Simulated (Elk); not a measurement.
## How settings move the results for YbSb

```
Yb Sb
1.0
     0.00000    3.19058    3.19058
     3.19058    0.00000    3.19058
     3.19058    3.19058    0.00000
Yb Sb
1 1
Direct
  0.00000 0.00000 0.00000
  0.50000 0.50000 0.50000
```

Atom numbers follow the list: Yb1, Sb2.

Structure from Materials Project entry mp-1916 (possibly hypothetical), not relaxed further.

Where the f shell is localised, expect the real compound to differ from this run without U.

No spin–orbit coupling, which matters for the heavy atoms here.

Sphere radii of the base run: Yb 2.80, Sb 2.60 bohr.

Level of theory: DFT, PBE, all-electron APW+lo, Dirac cores, scalar-relativistic bands (Elk 11.2.3 with local patches).

Settings: a Γ-centred 9×9×9 k mesh, Fermi–Dirac smearing of 0.0272 eV, R·Kmax = 8 on the mean sphere radius, lmax = 10, no spin polarisation; no run of a second program bears this one out, and levels, gaps and moments can depend on Elk's basis and start. One setting is then changed at a time.

```json
{"k mesh": "9×9×9 (base)", "free energy less the base's (meV/atom)": "0.0", "Yb1 1s below the Fermi level (eV)": "61166.89", "charge in the sphere of Yb1 (e)": "68.201", "loops": "21", "basis size at Γ": "230"}
{"k mesh": "4×4×4", "free energy less the base's (meV/atom)": "?", "Yb1 1s below the Fermi level (eV)": "61166.98", "charge in the sphere of Yb1 (e)": "68.208", "loops": "19", "basis size at Γ": "230"}
{"k mesh": "7×7×7", "free energy less the base's (meV/atom)": "?", "Yb1 1s below the Fermi level (eV)": "61166.92", "charge in the sphere of Yb1 (e)": "68.203", "loops": "21", "basis size at Γ": "230"}
```

(1) What belongs in the row "7×7×7", column "free energy less the base's (meV/atom)"?

(2) Fill in "free energy less the base's (meV/atom)" for the row "4×4×4".

## Answers

(1) -3.2.

(2) -8.2.

Timing: 3 timed runs behind this (inputs of 2 atoms) took 24 s to 2.5 min of wall time each, on one thread of Arm Neoverse N1 (where recorded). Launch command of the longest: `OMP_NUM_THREADS=1 elk`. Some hosts were shared with other jobs, which can slow a run.
